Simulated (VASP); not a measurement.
# TiSe in VASP: notebook, part 2 of 2

VASP 6.6.1. The steps go on from the part before.

### Step 3. Single point, PBE

Input file INCAR:

```
SYSTEM = TiSe
  ALGO = Normal
  DIPOL = 0.5 0.5 0.500
  EDIFF = 1E-7
  ENCUT = 600
  GGA = PE
  IDIPOL = 3
  ISIF = 2
  ISMEAR = 1
  LASPH = .TRUE.
  LCHARG = .FALSE.
  LDIPOL = .TRUE.
  LREAL = .FALSE.
  LVACPOTAV = .TRUE.
  LVHAR = .TRUE.
  LWAVE = .FALSE.
  NBANDS = 30
  NELM = 120
  PREC = Accurate
  SIGMA = 0.1
```

Input file KPOINTS:

```
k-points
0
G
  12 12 1
  0 0 0
```

Input file POSCAR:

```
TiSe
1.0
    4.1783570000      0.0000000000      0.0000000000
    0.0000000000      4.1783570000      0.0000000000
    0.0000000000      0.0000000000     24.8658683614
Se Ti
2 2
Direct
    0.0000000000      0.5000000000      0.4423734510
    0.5000000000      0.0000000000      0.5576265490
    0.5000000000      0.5000000000      0.5000000000
    0.0000000000      0.0000000000      0.5000000000
```

Potentials or basis: VASP PAW PBE potentials, release 64 (Se, Ti_sv).

Started as:

```bash
cat potpaw_PBE.64/Se/POTCAR potpaw_PBE.64/Ti_sv/POTCAR > POTCAR
mpirun -np 1 vasp_std > vasp.out
```

OUTCAR:

```text
SYSTEM = TiSe
   EDIFF = 1E-7
   ENCUT = 600
   GGA = PE
   ISIF = 2
   ISMEAR = 1
   LASPH = .TRUE.
   LREAL = .FALSE.
   NELM = 120
   PREC = Accurate

 Found     28 irreducible k-points:

 Following reciprocal coordinates:
            Coordinates               Weight
  0.000000  0.000000  0.000000      1.000000
  0.083333  0.000000  0.000000      4.000000
  0.166667  0.000000  0.000000      4.000000
  0.250000  0.000000  0.000000      4.000000
  0.333333  0.000000  0.000000      4.000000
  0.416667  0.000000  0.000000      4.000000
[... 286 lines left out ...]
  -------------------------------------------------------------------------------------
  Total       -0.1757300     -0.1757300      0.0414763      0.0000000     -0.0000000      0.0000000
  in kB       -0.6485475     -0.6485475      0.1530721      0.0000000     -0.0000000      0.0000000
  external PRESSURE =      -0.3813410 kB  Pullay stress =       0.0000000 kB

 VOLUME and BASIS-vectors are now :
 -----------------------------------------------------------------------------
  energy-cutoff  :      600.00
  volume of cell :      434.12
      direct lattice vectors                 reciprocal lattice vectors
     4.178357000  0.000000000  0.000000000     0.239328521  0.000000000  0.000000000
     0.000000000  4.178357000  0.000000000     0.000000000  0.239328521  0.000000000
     0.000000000  0.000000000 24.865868361     0.000000000  0.000000000  0.040215768

 POSITION                                       TOTAL-FORCE (eV/Angst)
 -----------------------------------------------------------------------------------
      0.00000      2.08918     11.00000        -0.000000      0.000000     -0.019671
      2.08918      0.00000     13.86587        -0.000000      0.000000      0.019671
      2.08918      2.08918     12.43293         0.000000      0.000000      0.000000
      0.00000      0.00000     12.43293        -0.000000      0.000000      0.000000
 -----------------------------------------------------------------------------------
    total drift:                                0.000000      0.000000      0.000000

  FREE ENERGIE OF THE ION-ELECTRON SYSTEM (eV)
  ---------------------------------------------------
  free  energy   TOTEN  =       -25.9949265025 eV

  energy  without entropy=      -25.9904261207  energy(sigma->0) =      -25.99342638

 vacuum level on the upper side and lower side of the slab         2.016         2.016
```

OSZICAR:

```text
N       E                     dE             d eps       ncg     rms          rms(c)
DAV:   1     0.321711491729E+03    0.32171E+03   -0.16861E+04  2040   0.102E+03
DAV:   2     0.184813132762E+02   -0.30323E+03   -0.29297E+03  2008   0.275E+02
DAV:   3    -0.228482335169E+02   -0.41330E+02   -0.40905E+02  2686   0.917E+01
[... 16 lines left out ...]
DAV:  20    -0.259949190661E+02   -0.34276E-05   -0.74682E-08  1948   0.961E-04    0.808E-04
DAV:  21    -0.259949250118E+02   -0.59457E-05   -0.17455E-07  1830   0.872E-04    0.163E-04
DAV:  22    -0.259949259875E+02   -0.97567E-06   -0.15578E-08  1674   0.391E-04    0.727E-05
DAV:  23    -0.259949264245E+02   -0.43701E-06   -0.82071E-09  1502   0.226E-04    0.336E-05
DAV:  24    -0.259949265025E+02   -0.78063E-07   -0.94142E-10  1486   0.138E-04
   1 F= -.25994927E+02 E0= -.25993426E+02  d E =-.450038E-02
```

stdout:

```text
POSCAR found type information on POSCAR SeTi
 POSCAR found :  2 types and       4 ions
 scaLAPACK will be used
 LDA part: xc-table for (Slater+PW92), standard interpolation
 POSCAR, INCAR and KPOINTS ok, starting setup
 FFT: planning ... GRIDC
 FFT: planning ... GRID_SOFT
 FFT: planning ... GRID
 WAVECAR not read
 entering main loop
```

The run converged, but some of its settings lie outside the range that counts as converged, so its numbers aren't taken as properties of the slab.

What came out:

```
Free energy                     : -25.9949 eV
Largest force                   : 0.020 eV/Å
Band gap on the k mesh          : none (metal or under the smearing width)
Work function of the upper face : 4.22 eV
Work function of the lower face : 4.22 eV
```

### Step 4. Single point, PBE

This run uses another cell than the first one, of 91.07 Å³/atom, 0.839 times its volume.

INCAR: that of step 3 with these lines changed.

```diff
@@ -4,3 +4,3 @@
   EDIFF = 1E-7
-  ENCUT = 600
+  ENCUT = 500
   GGA = PE
```

KPOINTS is that of step 3.

Input file POSCAR:

```
TiSe
1.0
    4.1783570000      0.0000000000      0.0000000000
    0.0000000000      4.1783570000      0.0000000000
    0.0000000000      0.0000000000     20.8658683614
Se Ti
2 2
Direct
    0.0000000000      0.5000000000      0.4313264056
    0.5000000000      0.0000000000      0.5686735944
    0.5000000000      0.5000000000      0.5000000000
    0.0000000000      0.0000000000      0.5000000000
```

Started as:

```bash
cat potpaw_PBE.64/Se/POTCAR potpaw_PBE.64/Ti_sv/POTCAR > POTCAR
mpirun -np 1 vasp_std > vasp.out
```

The run converged, but some of its settings lie outside the range that counts as converged, so its numbers aren't taken as properties of the slab.

Results:

```yaml
Free_energy: -25.9944 eV
Largest_force: 0.020 eV/Å
Band_gap_on_the_k_mesh: none (metal or under the smearing width)
Work_function_of_the_upper_face: 4.22 eV
Work_function_of_the_lower_face: 4.22 eV
```

### Step 5. Single point, PBE

This run uses another cell than the first one, of 64.88 Å³/atom, 0.598 times its volume.

INCAR: that of step 4 with these lines changed.

```diff
@@ -4,3 +4,3 @@
   EDIFF = 1E-7
-  ENCUT = 500
+  ENCUT = 350
   GGA = PE
```

Input file KPOINTS:

```
k-points
0
G
  5 5 1
  0 0 0
```

Input file POSCAR:

```
TiSe
1.0
    4.1783570000      0.0000000000      0.0000000000
    0.0000000000      4.1783570000      0.0000000000
    0.0000000000      0.0000000000     14.8658683614
Se Ti
2 2
Direct
    0.0000000000      0.5000000000      0.4036091168
    0.5000000000      0.0000000000      0.5963908832
    0.5000000000      0.5000000000      0.5000000000
    0.0000000000      0.0000000000      0.5000000000
```

Potentials or basis: VASP PAW PBE potentials, release 64 (Se, Ti_sv).

Started as:

```bash
cat potpaw_PBE.64/Se/POTCAR potpaw_PBE.64/Ti_sv/POTCAR > POTCAR
mpirun -np 1 vasp_std > vasp.out
```

OUTCAR:

```text
SYSTEM = TiSe
   EDIFF = 1E-7
   ENCUT = 350
   GGA = PE
   ISIF = 2
   ISMEAR = 1
   LASPH = .TRUE.
   LREAL = .FALSE.
   NELM = 120
   PREC = Accurate

 Found      6 irreducible k-points:

 Following reciprocal coordinates:
            Coordinates               Weight
  0.000000  0.000000  0.000000      1.000000
  0.200000  0.000000  0.000000      4.000000
  0.400000  0.000000  0.000000      4.000000
  0.200000  0.200000  0.000000      4.000000
  0.400000  0.200000  0.000000      8.000000
  0.400000  0.400000  0.000000      4.000000
[... 280 lines left out ...]
  -------------------------------------------------------------------------------------
  Total       -0.3720210     -0.3720210     -0.0926885      0.0000000      0.0000000     -0.0000000
  in kB       -2.2965540     -2.2965540     -0.5721834      0.0000000      0.0000000     -0.0000000
  external PRESSURE =      -1.7217638 kB  Pullay stress =       0.0000000 kB

 VOLUME and BASIS-vectors are now :
 -----------------------------------------------------------------------------
  energy-cutoff  :      350.00
  volume of cell :      259.54
      direct lattice vectors                 reciprocal lattice vectors
     4.178357000  0.000000000  0.000000000     0.239328521  0.000000000  0.000000000
     0.000000000  4.178357000  0.000000000     0.000000000  0.239328521  0.000000000
     0.000000000  0.000000000 14.865868361     0.000000000  0.000000000  0.067268186

 POSITION                                       TOTAL-FORCE (eV/Angst)
 -----------------------------------------------------------------------------------
      0.00000      2.08918      6.00000         0.000000     -0.000000     -0.040349
      2.08918      0.00000      8.86587         0.000000     -0.000000      0.040349
      2.08918      2.08918      7.43293         0.000000     -0.000000      0.000000
      0.00000      0.00000      7.43293         0.000000      0.000000      0.000000
 -----------------------------------------------------------------------------------
    total drift:                                0.000000     -0.000000      0.000000

  FREE ENERGIE OF THE ION-ELECTRON SYSTEM (eV)
  ---------------------------------------------------
  free  energy   TOTEN  =       -25.9962288407 eV

  energy  without entropy=      -25.9948831640  energy(sigma->0) =      -25.99578028

 vacuum level on the upper side and lower side of the slab         3.376         3.376
```

stdout:

```text
POSCAR found type information on POSCAR SeTi
 POSCAR found :  2 types and       4 ions
 scaLAPACK will be used
 LDA part: xc-table for (Slater+PW92), standard interpolation
 POSCAR, INCAR and KPOINTS ok, starting setup
 FFT: planning ... GRIDC
 FFT: planning ... GRID_SOFT
 FFT: planning ... GRID
 WAVECAR not read
 entering main loop
 -----------------------------------------------------------------------------
|                                                                             |
|           W    W    AA    RRRRR   N    N  II  N    N   GGGG   !!!           |
|           W    W   A  A   R    R  NN   N  II  NN   N  G    G  !!!           |
|           W    W  A    A  R    R  N N  N  II  N N  N  G       !!!           |
|           W WW W  AAAAAA  RRRRR   N  N N  II  N  N N  G  GGG   !            |
|           WW  WW  A    A  R   R   N   NN  II  N   NN  G    G                |
|           W    W  A    A  R    R  N    N  II  N    N   GGGG   !!!           |
|                                                                             |
|     Did not find any points to average over, which means that no vacuum     |
|     field-free region was found. Please increase the size of  your cell     |
|     in the dimension of the dipole correction to obtain accurate            |
|     workfunction values.                                                    |
|                                                                             |
 -----------------------------------------------------------------------------
```

These settings aren't checked as converged: the numbers below hold their error.

What came out:

```
Free energy                     : -25.9962 eV
Largest force                   : 0.040 eV/Å
Band gap on the k mesh          : none (metal or under the smearing width)
Work function of the upper face : 4.17 eV
Work function of the lower face : 4.17 eV
```
